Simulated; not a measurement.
# CsCl: the band gap up the ladder of functionals

An exercise on one series of results from a longer session: the logs are not shown, and one member is left open.

The runs shown are made with an electronic-structure code. PAW datasets, plane waves. Spin-unpolarised throughout; all numbers are computed.

## Starting point

The cell was relaxed beforehand with r2SCAN.

Space group Fm-3m (No. 225), cubic; a = 7.004 Å in the conventional setting, 42.95 Å³ an atom. Around Cs lie 6 Cl at 3.50 Å; around Cl lie 6 Cs at 3.50 Å.

Coordinates:

```xyz
2
Lattice="0.0000 3.5021 3.5021 3.5021 0.0000 3.5021 3.5021 3.5021 0.0000" Properties=species:S:1:pos:R:3 pbc="T T T"
Cs    0.0000    0.0000    0.0000
Cl    3.5021    3.5021    3.5021
```

The first run:

input.yaml

```yaml
crystal:
  lattice:
    - [0.0, 3.502095326, 3.502095326]
    - [3.502095326, 0.0, 3.502095326]
    - [3.502095326, 3.502095326, 0.0]
  atoms:
    - { symbol: Cs, position: [0.0, 0.0, 0.0] }
    - { symbol: Cl, position: [0.5, 0.5, 0.5] }
kpoints:
  mp_grid: { grid: [6, 6, 6] }
  band_path:
    path:
      - [[0.0, 0.0, 0.0], [0.5, 3.819242579477e-35, 0.5], [0.625, 0.25, 0.625]]
      - [[0.375, 0.375, 0.75], [0.0, 0.0, 0.0], [0.5, 0.5, 0.5], [0.5, 0.25, 0.75], [0.5, 3.819242579477e-35, 0.5]]
    npoints: 10
hamiltonian:
  xc: pbe
scf:
  occupations: { method: fermi_dirac, width: 0.02 }
  n_extra_bands: 4
output:
  forces: true
  stress: true
  eigenvalues: true
```

On the command line:

```sh
dft run input.yaml --threads 2 --pin off --max-ram 29491MiB --backend cpu --events-out ev --progress --plain --runs-dir out
```

Among the steps run: PBE bands along the symmetry lines; r2SCAN; HSE06 at the same geometry; PBE+SOC; PBE0; LDA at the same geometry; G0W0 on PBE; One-shot GW from PBE; DDH-PBE0; HSE06+SOC; r2SCANh; LC-ωPBE at the same geometry.

One of the session's tables, all rows but one given; the rest of the session is left out.

| level | gap (eV) |
| --- | --- |
| PBE | 4.93 |
| r2SCAN | 5.49 |
| HSE06 | 6.17 |
| PBE+SOC | 4.85 |
| PBE0 | 6.91 |
| LDA | ? |
| G0W0@PBE (256 empty bands) | 7.36 |
| G0W0@PBE (636 empty bands) | 7.51 |
| DDH-PBE0 | 8.25 |
| HSE06+SOC | 6.09 |
| r2SCANh | 6.16 |
| LC-ωPBE | 11.48 |

Estimate the missing values for LDA.

The run gave: gap (eV): 4.49. In the column «gap (eV)» it is the lowest.

Meshes: PBE 6×6×6, r2SCAN 6×6×6, HSE06 4×4×4, PBE+SOC 6×6×6, PBE0 4×4×4, LDA 6×6×6, DDH-PBE0 4×4×4, HSE06+SOC 4×4×4, r2SCANh 4×4×4, LC-ωPBE 4×4×4.

Against G0W0@PBE, PBE is short by 2.58 eV, at 66 % of it, and r2SCAN 73 %. PBE0 lies 0.74 eV above HSE06, which differs from it by screening the long-range exchange. No extrapolation in bands, cutoff or mesh was made for G0W0.

Limits of these values: Warnings in the runs' records: stress scf threshold loose, stress exchange threshold loose.

Run times: 12 timed runs behind this (inputs of 2 atoms) took 0.83 to 59 s of wall time each (median 30 s), on 2 threads of AMD EPYC 7R13 (Zen 3), plus one NVIDIA H100 GPU for 9 of the runs. Of these: LDA single point, 0.83 s on 2 threads; PBE band structure, 1.4 s on 2 threads; r2SCAN single point, 2.4 s on 2 threads; r2SCANh single point, 40 s on one NVIDIA H100 GPU, with 2 threads; LC-wPBE single point, 44 s on one NVIDIA H100 GPU, with 2 threads; PBE0 single point, 46 s on one NVIDIA H100 GPU, with 2 threads. This isn't a like-for-like benchmark. The hosts were shared, so the times are rough. The program was a development build.
